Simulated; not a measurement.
## SrHg: levels along high-symmetry lines

```yaml
crystal:
  lattice:
    - [3.95500, 0.00000, 0.00000]
    - [0.00000, 3.95500, 0.00000]
    - [0.00000, 0.00000, 3.95500]
  atoms:
    - { symbol: Sr, position: [0.50000, 0.50000, 0.50000] }
    - { symbol: Hg, position: [0.00000, 0.00000, 0.00000] }
```

Atoms are numbered in the order listed.

The cell is COD entry 1523313, as deposited and not checked against the literature; nothing was relaxed.

Method: DFT, PBE, all-electron LAPW, Dirac equation with spin-orbit coupling.

Numerical set-up: a Γ-centred 8×8×8 k mesh, Fermi–Dirac smearing of 0.08 eV, basis error target 1 meV/atom, no spin polarisation.

Points in fractions of the reciprocal vectors of this cell: Γ (0, 0, 0), X (0, 0.5, 0), M (0.5, 0.5, 0), R (0.5, 0.5, 0.5). The path joins them by straight lines in the order Γ–X–M–Γ–R–X–R–M; legs that retrace an earlier one aren't tabulated. Energies are in eV from the Fermi level.

(1) Is there a gap?

(2) List the levels between -5 and 5 eV at the symmetry points.

Results:

(1) none: bands cross the Fermi level, a metal.

(2) 
Γ: 1.61 (×4), 3.12 (×2), 4.51 (×4)
X: -4.62 (×2), -2.53 (×2), 1.66 (×2), 1.98 (×2), 2.39 (×2)
M: -4.17 (×2), -0.32 (×2), 0.17 (×2), 1.55 (×2), 4.19 (×2), 4.23 (×2)
R: -2.43 (×2), -1.37 (×2), -0.69 (×4)

Cost: the run behind this (2 atoms in its input) took 88 s of wall time on one thread (processor not recorded). Command: `dft run input.yaml --threads 1 --pin off --max-ram 2048MiB --backend cpu --events-out ev --progress --plain --runs-dir out`. The program was a development build.
